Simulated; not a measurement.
Crystal: EuFe2As2.

```xyz
5
Lattice="-1.9531 1.9531 6.0624 1.9531 -1.9531 6.0624 1.9531 1.9531 -6.0624" Properties=species:S:1:pos:R:3 pbc="T T T"
Eu    0.0000    0.0000    0.0000
As    0.0000    0.0000    7.7295
As    0.0000    0.0000    4.3952
Fe    0.0000    1.9531    3.0312
Fe    1.9531    0.0000    3.0312
```

Alike in all runs: program unnamed; functional PBEsol; potentials or basis built-in PAW; cutoff 420 eV (not typed: the program's choice for these potentials); k mesh 10 × 10 × 10; occupations fermi-dirac, width 0.05 eV.

Starts and where they ended:

```tsv
start	free energy over the lowest (meV/atom)	net moment (μB)	site or absolute moments (μB)	gap
collinear spin, antiferromagnetic start of up to 7 μB	0.0	7.00	Eu +6.77; As -0.02; Fe -1.54, +1.58	none (metal or under the smearing width)
collinear spin, ferromagnetic start of up to 8.5 μB	7.4	8.35	Eu +6.77; As -0.05; Fe +0.72	none (metal or under the smearing width)
collinear spin, ferromagnetic start of up to 7 μB	7.4	8.35	Eu +6.77; As -0.05; Fe +0.72	none (metal or under the smearing width)
no spin polarisation	1393.6	-	-	none (metal or under the smearing width)
collinear spin, random start of up to 1.26 μB	0.0	-7.00	Eu -6.77; As +0.02; Fe +1.54, -1.58	none (metal or under the smearing width)
collinear spin, ferrimagnetic start of up to 7 μB	0.0	7.00	Eu +6.77; As -0.02; Fe -1.54, +1.58	none (metal or under the smearing width)
```

The spin-polarised runs without a constraint all converged, yet they end up to 7 meV/atom apart: a converged run can sit in a state that isn't the lowest. Allowing spin polarisation gains 1394 meV/atom. A still lower state may exist.

Caveats: without U or exact exchange the f levels are misplaced, which can close gaps and shift moments and volumes; spin-orbit coupling is left out, which moves the levels of the heavy elements (some runs); the starting moments weren't kept (some runs); forces of over 1 eV/Å show positions far from the minimum, so gaps and moduli don't describe the material at rest (some runs).

Cost: 6 timed runs behind this (PBEsol single point; inputs of 5 atoms) took 20 s to 5.1 min of wall time each (median 3.5 min), on 2 threads of Arm Neoverse V1. Launch command: `dft run input.yaml --threads 2 --pin off --max-ram 5632MiB --backend cpu --events-out ev --progress --plain --runs-dir out`. The hosts were shared with other jobs. The program was a development build.
